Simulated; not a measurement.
YbAl3:

```
Yb Al
1.0
     4.29210    0.00000    0.00000
     0.00000    4.29210    0.00000
     0.00000    0.00000    4.29210
Yb Al
1 3
Direct
  0.00000 0.00000 0.00000
  0.50000 0.00000 0.50000
  0.50000 0.50000 0.00000
  0.00000 0.50000 0.50000
```

The cell comes from a database or a generator and needn't be the stable form of this composition.

- Program: an electronic-structure code
- Task: single point
- Functional: PBEsol
- Potentials or basis: built-in PAW
- Cutoff: 420 eV (not typed: the program's choice for these potentials)
- k mesh: 6 × 6 × 6
- Occupations: fermi-dirac, width 0.05 eV
- Spin: collinear spin, ferromagnetic start
- Starting moments: [1.0, 0.0, 0.0, 0.0] μB

On this cell: pressure -5.0 GPa; largest force zero by symmetry; net moment 0.00 μB per cell; band gap on the k mesh none (metal or under the smearing width).

The same run follows on a disturbed copy (atoms moved at random, drawn with an rms of 0.05 Å):

```
Yb Al
1.0
     4.29210    0.00000    0.00000
     0.00000    4.29210    0.00000
     0.00000    0.00000    4.29210
Yb Al
1 3
Direct
  0.01135 0.99884 0.99353
  0.49684 0.00012 0.50020
  0.49980 0.50139 0.00297
  0.00018 0.49417 0.49953
```

Problem. What does the disturbed cell give?

Solution. The energy (extrapolated to zero smearing) moves by +4.2 meV/atom; pressure -4.9 GPa; largest force 0.490 eV/Å; net moment 0.00 μB per cell; band gap on the k mesh none (metal or under the smearing width).

Forces on the atoms (eV/Å):
```
Yb  -0.434 -0.028  0.225
Al   0.233 -0.020 -0.093
Al   0.175 -0.046 -0.053
Al   0.026  0.093 -0.079
```

Caveats: spin-orbit coupling is left out, which moves the levels of the heavy elements; without U or exact exchange the f levels are misplaced, which can close gaps and shift moments and volumes; the PAW data sets come from PBE, with cores solved anew for the run's functional, which leaves a small shift of forces and pressure; the starting moments weren't kept.

Cost: of two timed runs behind this (PBEsol single point; inputs of 4 atoms), the shorter took 4.8 s of wall time and the longer 32 s, on one thread of Intel Xeon at 2.3 GHz. Launch command: `dft run input.yaml --threads 1 --pin off --max-ram 3584MiB --backend cpu --events-out ev --progress --plain --runs-dir out`. The hosts were shared, and the program was a development build.
